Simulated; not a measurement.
## GaN with indium replacing Ga: Gradients around a point defect

Defect: indium replacing Ga, neutral cell, 48 atoms; a supercell of GaN (wurtzite type, P6_3mc) built from a COD entry, with the ions relaxed around the defect (PBE).

```
In Ga N
1.0
     6.36000    0.00000    0.00000
    -4.77000    8.26188    0.00000
     0.00000    0.00000   10.33200
In Ga N
1 23 24
Direct
  0.16736 0.22349 0.00235
  0.16661 0.22226 0.50237
  0.16569 0.55711 0.00198
  0.16547 0.55602 0.50187
  0.16871 0.88779 0.00190
  0.16613 0.88779 0.50181
  0.66550 0.22068 0.00180
  0.66757 0.22329 0.50217
  0.67232 0.55988 0.00164
  0.66903 0.55653 0.50204
  0.66080 0.88519 0.00139
  0.66510 0.88720 0.50200
  0.33477 0.10993 0.25587
  0.33505 0.10983 0.74866
  0.33563 0.44711 0.25595
  0.33588 0.44766 0.74848
  0.33285 0.77738 0.25163
  0.33218 0.77710 0.75199
  0.82982 0.10953 0.25568
  0.82926 0.10934 0.74879
  0.83295 0.44418 0.25136
  0.83331 0.44441 0.75228
  0.83384 0.77823 0.25150
  0.83426 0.77826 0.75207
  0.16685 0.22253 0.20617
  0.16667 0.22245 0.69191
  0.16656 0.55495 0.19054
  0.16485 0.55592 0.68938
  0.16730 0.88941 0.19055
  0.16595 0.88760 0.68926
  0.66618 0.22152 0.19074
  0.66804 0.22388 0.68901
  0.66657 0.55569 0.19029
  0.66971 0.55665 0.68975
  0.66639 0.88888 0.19022
  0.66473 0.88670 0.68964
  0.33396 0.11047 0.44335
  0.34314 0.10310 0.93476
  0.33470 0.44594 0.44363
  0.34778 0.46263 0.93490
  0.33289 0.77743 0.43958
  0.32952 0.77554 0.93999
  0.83142 0.11003 0.44332
  0.81024 0.10166 0.93502
  0.83323 0.44451 0.43935
  0.83209 0.44339 0.94105
  0.83368 0.77802 0.43959
  0.83747 0.78092 0.94045
```

Atom numbers follow the list; atoms alike are taken as one site, whose name carries the number of the first.

The defect sits at fractional position (0.1674, 0.2235, 0.0024).

The numbers come from a DFT calculation (PBE, plane waves and PAW (field gradients read without the response of the frozen cores, which leaves them typically 4 to 6 % off), scalar-relativistic, 420 eV cutoff, Γ-centred 4×3×3 k-points, Fermi–Dirac smearing 0.01 eV).

Conventions: |V_zz| ≥ |V_yy| ≥ |V_xx|, η = (V_xx − V_yy)/V_zz, C_Q = eQV_zz/h.

Moments used: Q(115In) = 772.0 mb; Q(14N) = 20.44 mb; Q(69Ga) = 171.0 mb.

Question: What gradients do the nuclei at and around the defect feel?

Answer: The run is not spin-polarised.

| site | atoms alike | distance (Å) | V_zz (10²¹ V/m²) | η | C_Q (MHz) |
| --- | --- | --- | --- | --- | --- |
| In | 1 | 0.00 | 1.78 | 0.05 | 33.3 |
| N38 | 1 | 2.08 | -0.84 | 0.48 | -0.414 |
| N44 | 1 | 2.09 | -0.88 | 0.19 | -0.437 |
| N40 | 1 | 2.10 | -0.61 | 0.09 | -0.300 |
| N25 | 1 | 2.11 | -0.49 | 0.09 | -0.243 |
| Ga7 | 1 | 3.18 | 2.05 | 0.71 | 8.49 |
| Ga3 | 1 | 3.19 | 1.54 | 0.47 | 6.36 |
| Ga15 | 1 | 3.21 | -0.91 | 0.30 | -3.77 |
| Ga5 | 1 | 3.21 | 1.41 | 0.27 | 5.83 |
| N26 | 1 | 3.21 | 0.13 | 0.72 | 0.065 |
| Ga9 | 1 | 3.21 | 1.26 | 0.51 | 5.22 |
| Ga19 | 1 | 3.21 | -0.97 | 0.35 | -4.02 |
| Ga12 | 1 | 6.07 | 0.13 | 0.58 | 0.527 |
| N41 | 1 | 6.62 | -0.083 | 0.36 | -0.041 |

The nearest sites are listed, then the nearest (where missing) and the farthest of each element: 14 of 48 sites, with |V_zz| up to 1.28 on the others.

In the pure host the sites of Ga and N aren't cubic and carry a gradient already, which isn't given here, so their values aren't the defect's effect alone.

The impurity has 4 N at 2.08–2.11 Å; also 1 N at 3.21 Å.

The defect repeats with the cell of 48 atoms, so it feels its images. Ga7, Ga12 and N41 lie about as near to a second image as to the first, so V_zz and η there (zeros too) aren't those beside a lone defect. The shape of the repeated cell lowers the symmetry of the defect's site from 3m to 1, so η and the spread among like neighbours partly reflect the cell. Without spin–orbit coupling (the program notes it for In) the gradients can shift by some per cent, and by up to a factor of two, as the program warns. The cell keeps the host's lattice, and with the defect in it the PBE pressure is 10 GPa.

The relaxation (5 steps) took 5.6 min of wall time (21 min of CPU time) and 4.8 GiB at its peak, on 4 threads of Intel Xeon Platinum 8375C CPU @ 2.90GHz (Ice Lake) (x86_64; 16 cores open to the job, memory cap 8.0 GiB, no GPU), a shared host with a load of 0.3 a core.
